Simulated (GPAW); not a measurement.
# SiRu (P2_13) in GPAW: further runs

Aim: see how the results for SiRu move with the level of theory and the settings. Levels: PBEsol, r2SCAN, LDA. Tasks: equation of state, band structure.

All numbers are computed with GPAW 26.7.0; they aren't measurements. Logs are shortened: lines on timing, memory, paths and dates and some standing lists are left out, and cuts for length are marked. The log counts tension as positive stress, the text compression.

### 1 The structure

The structure is cubic, space group P2_13 (No. 198). The conventional cell has a = 4.709 Å, b = 4.709 Å, c = 4.709 Å, α = 90.00°, β = 90.00°, γ = 90.00°. Ru (site symmetry 3) is surrounded by 7 Si at 2.38 to 2.70 Å. Si (site symmetry 3) has 7 Ru at 2.38 to 2.70 Å as nearest neighbours.

The cell comes from a database or a generator and needn't be the stable form of this composition.

### 2 Equation of state, PBEsol

Input file run.py:

```python
from ase import Atoms
from ase.eos import EquationOfState
from ase.io import Trajectory
from ase.units import GPa
from gpaw import GPAW, PW, setup_paths

setup_paths.insert(0, '.')

atoms = Atoms(['Ru', 'Ru', 'Ru', 'Ru', 'Si', 'Si', 'Si', 'Si'],
              cell=[[4.70859538, 0.0, 0.0],
                    [0.0, 4.70859538, 0.0],
                    [0.0, 0.0, 4.70859538]],
              scaled_positions=[[0.12940551, 0.12940551, 0.12940551],
                                [0.37059449, 0.87059449, 0.62940551],
                                [0.62940551, 0.37059449, 0.87059449],
                                [0.87059449, 0.62940551, 0.37059449],
                                [0.83757773, 0.83757773, 0.83757773],
                                [0.66242227, 0.16242227, 0.33757773],
                                [0.33757773, 0.66242227, 0.16242227],
                                [0.16242227, 0.33757773, 0.66242227]],
              pbc=True)

traj = Trajectory('eos.traj', 'w')
volumes, energies = [], []
for x in [0.94, 0.96, 0.98, 1.0, 1.02, 1.04, 1.06]:
    a = atoms.copy()
    a.set_cell(atoms.cell * x**(1 / 3), scale_atoms=True)
    calc = GPAW(mode=PW(600),
                xc='PBEsol',
                kpts={'size': (5, 5, 5), 'gamma': True},
                occupations={'name': 'fermi-dirac', 'width': 0.05},
                nbands=68,
                convergence={'density': 1e-05, 'energy': 1e-05},
                maxiter=150,
                txt=f'eos-{x:.2f}.txt')
    a.calc = calc
    energies.append(a.get_potential_energy(force_consistent=True))
    volumes.append(a.get_volume())
    p = -a.get_stress()[:3].mean() / GPa
    calc.write(f'eos-{x:.2f}.gpw')
    traj.write(a)
    print(f'{x:.2f} {volumes[-1]:10.4f} A^3 {energies[-1]:14.6f} eV {p:9.3f} GPa', flush=True)

v0, e0, B = EquationOfState(volumes, energies, eos='birchmurnaghan').fit()
print(f'V0 = {v0:.4f} A^3, E0 = {e0:.6f} eV, B0 = {B / GPa:.2f} GPa')
```

Potentials or basis: PAW data sets generated in the run's folder for this functional, pw.

Run with:

```console
$ gpaw-setup -f PBEsol Ru Si
$ OMP_NUM_THREADS=1 python run.py
```

Log:

```text
__  _  _
 | _ |_)|_||  |
 |__||  | ||/\| - 26.7.0

Input parameters:
  mode=PW(ecut=600.0),
  convergence={'density': 1e-05, 'energy': 1e-05},
  kpts=MonkhorstPack(size=(5, 5, 5), gamma=True),
  maxiter=150,
  nbands=68,
  occupations=Occupations(name='fermi-dirac', width=0.05),
  xc=XC(name='PBEsol')

Diagonalizing LCAO Hamiltonian
Converting LCAO to pw mode
    .----------.
   /|        Si|
  / |          |
 *  |   RRu    |
 |  Si         |
 |  |       Ru |
 |  .--SiSi----.
 | /          /
 |/Ru        /
 *----------*

Atoms  # Å, Bohr magnetons
|   | symbol |        x |        y |        z |    initial magnetic moments |
|---|--------|----------|----------|----------|-----------------------------|
| 0 |     Ru | 0.596880 | 0.596880 | 0.596880 | ( 0.0000,  0.0000,  0.0000) |
| 1 |     Ru | 1.709358 | 4.015595 | 2.903117 | ( 0.0000,  0.0000,  0.0000) |
| 2 |     Ru | 2.903117 | 1.709358 | 4.015595 | ( 0.0000,  0.0000,  0.0000) |
| 3 |     Ru | 4.015595 | 2.903117 | 1.709358 | ( 0.0000,  0.0000,  0.0000) |
| 4 |     Si | 3.863306 | 3.863306 | 3.863306 | ( 0.0000,  0.0000,  0.0000) |
| 5 |     Si | 3.055406 | 0.749169 | 1.557069 | ( 0.0000,  0.0000,  0.0000) |
| 6 |     Si | 1.557069 | 3.055406 | 0.749169 | ( 0.0000,  0.0000,  0.0000) |
| 7 |     Si | 0.749169 | 1.557069 | 3.055406 | ( 0.0000,  0.0000,  0.0000) |

Unit cell  # Å
| periodic |        x |        y |        z |  lengths |    angles |
|----------|----------|----------|----------|----------|-----------|
|      yes | 4.612475 | 0.000000 | 0.000000 | 4.612475 | 90.000000 |
|      yes | 0.000000 | 4.612475 | 0.000000 | 4.612475 | 90.000000 |
|      yes | 0.000000 | 0.000000 | 4.612475 | 4.612475 | 90.000000 |

Number of symmetries: 3
Symmetry operations  # r_c * U_cc + t_c -> r_c
|   | kind |            matrix            |
|---|------|------------------------------|
| 0 |  E   |  1, 0, 0,  0, 1, 0,  0, 0, 1 |
| 1 |  C3  |  0, 1, 0,  0, 0, 1,  1, 0, 0 |
| 2 |  C3  |  0, 0, 1,  1, 0, 0,  0, 1, 0 |

BZ-sampling:
  Number of BZ points: 125
  Number of IBZ points: 23

  Monkhorst-Pack size: [5, 5, 5]
  Monkhorst-Pack shift: [0, 0, 0]

K-points  # in reciprocal-cell coordinates
|     |                                coordinates |     weight |
|-----|--------------------------------------------|------------|
|   0 | (  0.00000000,   0.00000000,   0.00000000) | 0.00800000 |
|   1 | (  0.20000000,   0.00000000,  -0.20000000) | 0.04800000 |
|   2 | (  0.20000000,   0.00000000,   0.00000000) | 0.04800000 |
|   3 | (  0.20000000,   0.20000000,  -0.20000000) | 0.04800000 |
|   4 | (  0.20000000,   0.20000000,   0.00000000) | 0.04800000 |
|   5 | (  0.20000000,   0.20000000,   0.20000000) | 0.01600000 |
|   6 | (  0.40000000,  -0.20000000,  -0.40000000) | 0.04800000 |
|   7 | (  0.40000000,  -0.20000000,  -0.20000000) | 0.04800000 |
|   8 | (  0.40000000,  -0.20000000,   0.00000000) | 0.04800000 |
|   9 | (  0.40000000,  -0.20000000,   0.20000000) | 0.04800000 |
| ... |                                            |            |
|  22 | (  0.40000000,   0.40000000,   0.40000000) | 0.01600000 |

Plane wave coefficients: 3295
Cutoff: 600.0 eV

Spin-components: 1 (collinear spins)
Bands:           68
Projectors:      44
Spin-degeneracy: 2
Datatype:        complex128

Parallelization:
  kpt:    1
  domain: 1
  band:   1

Density:
  Valence electrons: 80.0
  Components: 1
  Grid points: [27 27 27]
  Charge: 0.0  # |e|

Potential:
  Grid points: [27 27 27]

species:
  Ru:
    name:    Ruthenium
    Z:       44.0
    valence: 16
    core:    28
    charge:  0.0  # [|e|]
    compensation charges:
      type: gauss
      rc: 0.39  # [Å]
      lmax: 2
    cutoffs:
      filter: 2.16  # [Å]
      core: 1.30  # [Å]
    projectors
    | kind |    occ | energy [eV] | rcut [Å] |
    |------|--------|-------------|----------|
    |   4s |  2.000 |     -76.260 |    1.281 |
    |   5s |  1.000 |      -4.265 |    1.281 |
    |   4p |  6.000 |     -46.387 |    1.286 |
    |   5p |  0.000 |      -0.866 |    1.286 |
    |   4d |  7.000 |      -5.218 |    1.254 |
    |    d |        |      21.994 |    1.254 |

    Using partial waves for Ru as LCAO basis

  Si:
    name:    Silicon
    Z:       14.0
    valence: 4
    core:    10
    charge:  0.0  # [|e|]
    compensation charges:
      type: gauss
      rc: 0.33  # [Å]
      lmax: 2
    cutoffs:
      filter: 1.86  # [Å]
      core: 2.06  # [Å]
    projectors
    | kind |    occ | energy [eV] | rcut [Å] |
    |------|--------|-------------|----------|
    |   3s |  2.000 |     -10.768 |    1.058 |
    |   3p |  2.000 |      -4.057 |    1.058 |
    |    s |        |      16.444 |    1.058 |
    |    p |        |      23.155 |    1.058 |
    |    d |        |       0.000 |    1.058 |

    Using partial waves for Si as LCAO basis

Reference energy: -524214.941824  # eV

eigensolver:
  PPCG
  Converge bands: occupied
  niter=2

density mixing:
  MSR1-Mixer
  Pratt-step length: 0.05
  Maximum mixing coefficient: 0.75
  Old densities: 10
  SVD Regularization: 0.005
  Good broyden scale: 1.0
  Trust region scale: 1.0
  Backstep threshold: 4.0
  History deletion threshold: 6.0
  Fourier metric: weight=20.0, sigma=0.015

occupation numbers:
  Fermi-Dirac:
    width: 0.0500  # eV

poisson solver:
  ecut: 4800.0  # eV

xc functional:
  name: PBEsol with 2 nearest neighbor stencil

convergence criteria:
[... 6 lines left out ...]
|iter     | |      energy | eigst |  dens |
|---------|-|-------------|-------|-------|
|iter:   1| |  -73.021566 | +0.67 |       |
|iter:   2| |  -72.377124 | -1.42 | -1.05 |
|iter:   3| |  -70.399107 | -0.91 | -1.08 |
|iter:   4| |  -69.692833 | -1.78 | -1.47 |
|iter:   5| |  -69.684338 | -3.15 | -1.99 |
|iter:   6| |  -69.692718 | -3.77 | -2.52 |
|iter:   7| |  -69.684181 | -4.10 | -2.51 |
|iter:   8| |  -69.684179 | -5.63 | -3.35 |
|iter:   9| |  -69.684205c| -6.18 | -3.67 |
|iter:  10| |  -69.684206c| -7.79c| -4.51 |
|iter:  11| |  -69.684207c| -8.02c| -4.92 |
|iter:  12| |  -69.684207c| -8.60c| -5.76c|

Converged in 12 steps
Energy contributions relative to reference atoms: (reference = -524214.941824)

Energy contributions:
  Kinetic:          63.398720
  Coulomb:         -58.685457
  Zero:             -1.142034
  External:          0.000000
  Xc:              -73.250898
  Entropy:          -0.009078
  Spinorbit:         0.000000
  ----------------------------
  Free energy:     -69.688746
  Extrapolated:    -69.684207

dipole moment: (-0.000016, -0.000016, -0.000016)  # |e|*Ang

Fermi level: 13.213
Eigenvalues  # (at kpt = [0.000, 0.000, 0.000])
| band index |      eig [eV] | occ [0-2] |
|------------|---------------|-----------|
|          0 |       -59.568 |     2.000 |
|        ... |               |           |
|         32 |        10.494 |     2.000 |
|         33 |        10.494 |     2.000 |
|         34 |        10.494 |     2.000 |
|         35 |        12.601 |     2.000 |
|         36 |        12.601 |     2.000 |
|         37 |        12.601 |     2.000 |
[... 8 lines left out ...]
|         46 |        17.910 |     0.000 |
|         47 |        17.910 |     0.000 |
|        ... |               |           |
|         67 |        30.924 |     0.000 |

Gap: 0.261 eV
Transition (v -> c):
  (s=0, k=2, n=39, [0.20, 0.00, 0.00]) -> (s=0, k=16, n=40, [0.40, 0.20, 0.00])
Direct/indirect transitions are different
Direct gap: 0.429 eV
Transition at: (s=0, k=4, n=39, [0.20, 0.20, 0.00])

Stress tensor  # eV/Ang^3
|         x |         y |         z |
|-----------|-----------|-----------|
| -0.104870 | -0.000000 | -0.000000 |
| -0.000000 | -0.104870 | -0.000000 |
| -0.000000 | -0.000000 | -0.104870 |

# Writing to eos-0.94.gpw (mode='')
```

Wall time 13 min (1 thread of Arm Neoverse V2, shared host); peak memory 0.45 GiB.

Results:

```yaml
Equilibrium_volume: 12.99 Å³/atom
Bulk_modulus_at_fixed_shape_and_positions: 260 GPa
Pressure_derivative_of_the_bulk_modulus: 4.6
```

Energy against volume, from the lowest point:
| volume (Å³/atom) | energy (meV/atom) |
| --- | --- |
| 12.266 | 36.07 |
| 12.527 | 14.00 |
| 12.788 | 2.35 |
| 13.049 | 0.00 |
| 13.310 | 5.99 |
| 13.571 | 19.36 |
| 13.832 | 39.39 |

Caveat: the cell was scaled at fixed shape and fractional positions, which overstates the stiffness of a crystal with free parameters, most of all of layers and chains.

### 3 Band structure, r2SCAN

Input file run.py:

```python
from ase import Atoms
from ase.dft.bandgap import bandgap
from ase.io import write
from ase.units import GPa
from gpaw import GPAW, PW

atoms = Atoms(['Ru', 'Ru', 'Ru', 'Ru', 'Si', 'Si', 'Si', 'Si'],
              cell=[[4.70859538, 0.0, 0.0],
                    [0.0, 4.70859538, 0.0],
                    [0.0, 0.0, 4.70859538]],
              scaled_positions=[[0.12940551, 0.12940551, 0.12940551],
                                [0.37059449, 0.87059449, 0.62940551],
                                [0.62940551, 0.37059449, 0.87059449],
                                [0.87059449, 0.62940551, 0.37059449],
                                [0.83757773, 0.83757773, 0.83757773],
                                [0.66242227, 0.16242227, 0.33757773],
                                [0.33757773, 0.66242227, 0.16242227],
                                [0.16242227, 0.33757773, 0.66242227]],
              pbc=True)

calc = GPAW(mode=PW(600),
            xc='MGGA_X_R2SCAN+MGGA_C_R2SCAN',
            kpts={'size': (5, 5, 5), 'gamma': True},
            occupations={'name': 'fermi-dirac', 'width': 0.05},
            nbands=68,
            convergence={'density': 1e-05, 'energy': 1e-05},
            maxiter=150,
            txt='gpaw.txt')
atoms.calc = calc
energy = atoms.get_potential_energy()
forces = atoms.get_forces()
stress = atoms.get_stress()
calc.write('gs.gpw')
write('result.traj', atoms)
print(f'Energy: {energy:.6f} eV')
print('Forces (eV/A):')
print(forces.round(4))
print('Stress (GPa):', (stress / GPa).round(3))
print('Fermi level:', round(calc.get_fermi_level(), 4), 'eV')
print(f'Gap: {bandgap(calc)[0]:.4f} eV, direct: {bandgap(calc, direct=True)[0]:.4f} eV')

path = atoms.cell.bandpath('GXMGRX,MR', npoints=80, eps=1e-4)
bs_calc = calc.fixed_density(kpts=path, symmetry='off', nbands=95,
                             convergence={'bands': 'CBM+6.0', 'eigenstates': 1e-6}, txt='bands.txt')
bs = bs_calc.band_structure()
bs.write('bs.json')
print(f'Gap on the path: {bandgap(bs_calc)[0]:.4f} eV')
```

Potentials or basis: GPAW PAW data sets (gpaw-data 1.2.1), pw.

Run with:

```console
$ OMP_NUM_THREADS=1 python run.py
```

It took 14 min on 1 thread of Arm Neoverse V2, shared host; peak memory 0.96 GiB.

The run converged. Its results:

* Free energy: -126.0526 eV
* Pressure: 1.4 GPa
* Largest force: 0.063 eV/Å
* Band gap on the k mesh: 0.33 eV, indirect (least direct gap 0.45 eV)
* Band gap along the path: 0.29 eV, indirect (least direct gap 0.43 eV)

Forces in eV/Å, atoms in the order of the input:
```
Ru   0.036  0.036  0.036
Ru  -0.036 -0.036  0.037
Ru   0.037 -0.036 -0.036
Ru  -0.036  0.037 -0.036
Si  -0.002 -0.002 -0.002
Si   0.002  0.002 -0.002
Si  -0.002  0.002  0.002
Si   0.002 -0.002  0.002
```

Levels at the corners of the path, in eV from the valence-band top:
```tsv
point	band 38	band 39	band 40	band 41	band 42	band 43
Γ	-0.55	-0.37	-0.37	1.14	1.14	1.14
X	-0.98	-0.16	-0.16	0.36	0.36	2.47
M	-1.74	-0.92	-0.92	1.12	1.12	1.67
Γ	-0.55	-0.37	-0.37	1.14	1.14	1.14
R	-1.15	-1.15	-1.15	0.80	0.80	0.80
X	-0.98	-0.16	-0.16	0.36	0.36	2.47
M	-1.74	-0.92	-0.92	1.12	1.12	1.67
R	-1.15	-1.15	-1.15	0.80	0.80	0.80
```

Caveat: the PAW data sets were made with another functional, which shifts forces and pressure a little. r2SCAN opens gaps a little over a GGA but as a rule still falls short of measured ones.

### 4 Band structure, LDA

Changes to run.py since step 3:

```diff
@@ -21,3 +21,3 @@
 calc = GPAW(mode=PW(600),
-            xc='MGGA_X_R2SCAN+MGGA_C_R2SCAN',
+            xc='LDA',
             kpts={'size': (5, 5, 5), 'gamma': True},
```

Potentials or basis: the program's PAW data sets (release 1.2.1) made for this functional, pw.

Run with:

```console
$ OMP_NUM_THREADS=1 python run.py
```

It took 5.6 min on 1 thread of Arm Neoverse V2, shared host; peak memory 0.84 GiB.

The run converged. Its results:

* Free energy: -73.0122 eV
* Pressure: -6.1 GPa
* Largest force: 0.059 eV/Å
* Band gap on the k mesh: 0.24 eV, indirect (least direct gap 0.38 eV)
* Band gap along the path: 0.21 eV, indirect (least direct gap 0.33 eV)

Forces on the atoms (eV/Å):
```
Ru  -0.029 -0.029 -0.029
Ru   0.029  0.029 -0.029
Ru  -0.029  0.029  0.029
Ru   0.029 -0.029  0.029
Si  -0.034 -0.034 -0.034
Si   0.034  0.034 -0.034
Si  -0.034  0.034  0.034
Si   0.034 -0.034  0.034
```

Levels at the corners of the path, in eV from the valence-band top:
```
point  band 38  band 39  band 40  band 41  band 42  band 43
    Γ    -0.47    -0.28    -0.28     1.01     1.01     1.01
    X    -0.88    -0.14    -0.14     0.29     0.29     2.27
    M    -1.67    -0.83    -0.83     1.04     1.04     1.49
    Γ    -0.47    -0.28    -0.28     1.01     1.01     1.01
    R    -1.05    -1.05    -1.05     0.68     0.68     0.68
    X    -0.88    -0.14    -0.14     0.29     0.29     2.27
    M    -1.67    -0.83    -0.83     1.04     1.04     1.49
    R    -1.05    -1.05    -1.05     0.68     0.68     0.68
```

A hybrid or GW would open this gap; LDA tends to underestimate it.

### 5 The reference run

An earlier run on the cell as given: functional PBE; potentials or basis GPAW PAW data sets (gpaw-data 1.2.1); cutoff 600 eV; basis pw; k mesh 6 × 6 × 6; occupations fermi-dirac, width 0.05 eV; no spin polarisation.

- Pressure: 5.3 GPa
- Largest force: 0.183 eV/Å
- Band gap on the k mesh: 0.26 eV, indirect (least direct gap 0.32 eV)

### 6 Summary

| task | level | potentials or basis | k mesh | band path | band points | gap on the mesh (eV) | pressure (GPa) | largest force (eV/Å) |
| --- | --- | --- | --- | --- | --- | --- | --- | --- |
| equation of state | PBEsol | PAW data sets generated in the run's folder for this functional, pw | 5 × 5 × 5 | - | - | - | - | - |
| band structure | r2SCAN | GPAW PAW data sets (gpaw-data 1.2.1), pw | 5 × 5 × 5 | GXMGRX,MR | 80 | 0.33 | 1.4 | 0.06 |
| band structure | LDA | the program's PAW data sets (release 1.2.1) made for this functional, pw | 5 × 5 × 5 | GXMGRX,MR | 80 | 0.24 | -6.1 | 0.06 |
| single point | PBE | GPAW PAW data sets (gpaw-data 1.2.1), pw | 6 × 6 × 6 | - | - | 0.26 | 5.3 | 0.18 |

Alike in all rows: no spin polarisation; cell as given; cutoff (eV) 600; smearing fermi-dirac 0.05 eV.

Caveats: the cell was scaled at fixed shape and fractional positions, which overstates the stiffness of a crystal with free parameters, most of all of layers and chains (some runs); the PAW data sets were made with another functional, which shifts forces and pressure a little (some runs).

Absolute energies hang on the potentials; compare differences alone.
